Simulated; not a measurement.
Structure: ZnSO5H2 (C2/c) from a database structure, at its r2SCAN minimum. Space group C2/c (No. 15), monoclinic; conventional cell a = 6.822 Å, b = 7.712 Å, c = 7.496 Å, β = 116.1°, 9.84 Å³ an atom. Zn is surrounded by 6 O at 2.05–2.16 Å; H is surrounded by 1 O at 0.99 Å; S is surrounded by 4 O at 1.47–1.49 Å; O is surrounded by 1 S at 1.47 Å and 1 Zn at 2.05 Å; O is surrounded by 1 S at 1.49 Å and 1 Zn at 2.06 Å; O is surrounded by 2 H at 0.99 Å and 2 Zn at 2.16 Å.

```
CELL_PARAMETERS angstrom
3.41098 -3.85603 -0.01876
3.41098 3.85603 -0.01876
-3.26164 0.00000 6.74936
ATOMIC_POSITIONS crystal
Zn 0.00000 0.50000 0.50000
Zn 0.50000 0.00000 0.00000
H 0.37073 0.45376 0.79443
H 0.54624 0.62927 0.70557
H 0.62927 0.54624 0.20557
H 0.45376 0.37073 0.29443
S 0.91024 0.08976 0.75000
S 0.08976 0.91024 0.25000
O 0.78365 0.18052 0.90318
O 0.81948 0.21635 0.59682
O 0.21635 0.81948 0.09682
O 0.18052 0.78365 0.40318
O 0.82529 0.77972 0.65908
O 0.22028 0.17471 0.84092
O 0.17471 0.22028 0.34092
O 0.77972 0.82529 0.15908
O 0.38372 0.61628 0.75000
O 0.61628 0.38372 0.25000
```

The questions ask for values computed with a PAW code on this geometry. Calculated for a static, non-magnetic cell.

Given (6×6×4 mesh): With r2SCAN the gap is 5.25 eV and direct, at Γ.

**Question.** How does the gap change from r2SCAN to PBE (6×6×4)?

**Answer.** The PBE gap is direct at Γ: 4.61 eV. The gap differs by -0.64 eV from r2SCAN's.

**Question.** How does the gap change from r2SCAN to HSE06 (4×4×2)?

**Answer.** HSE06 gives a direct gap of 6.63 eV at Γ. The gap differs by +1.38 eV from r2SCAN's.

**Question.** How does the gap change from r2SCAN to PBE0 (4×4×2)?

**Answer.** PBE0 gives a direct gap of 7.39 eV at Γ. The gap differs by +2.14 eV from r2SCAN's.

**Question.** How strongly does the crystal screen a field with clamped ions (r2SCAN)?

**Answer.** The electronic dielectric tensor ε∞ is a tensor with principal values 2.57, 2.62, 2.82. Born charges, averaged over directions: Zn +2.47, H +0.68, S +3.66, O -1.60 to -1.27 e. The program notes that the ground state's band table doesn't vouch for all the bands that the response reads.

**Question.** What do these levels agree on?

**Answer.** r2SCAN covers 32 % of the step from PBE to HSE06. All these functionals give a gap of the same kind, direct.

The meshes of the hybrids are coarse, so their gaps aren't converged to the digits shown.

Time and hardware: 7 timed runs behind this (inputs of 18 atoms) took 4 to 53 s of wall time each (median 38 s), on one NVIDIA H100 GPU, with 4 threads of AMD EPYC 7R13 (Zen 3). Among them: r2SCAN single point, 4 s; PBE band structure, 7.5 s; HSE06 single point, 31 s; r2SCAN relaxation, 38 s; PBE relaxation, 43 s; PBE0 single point, 53 s. Each time covers all that its run computed. The hosts were shared with other jobs. The program was a development build.
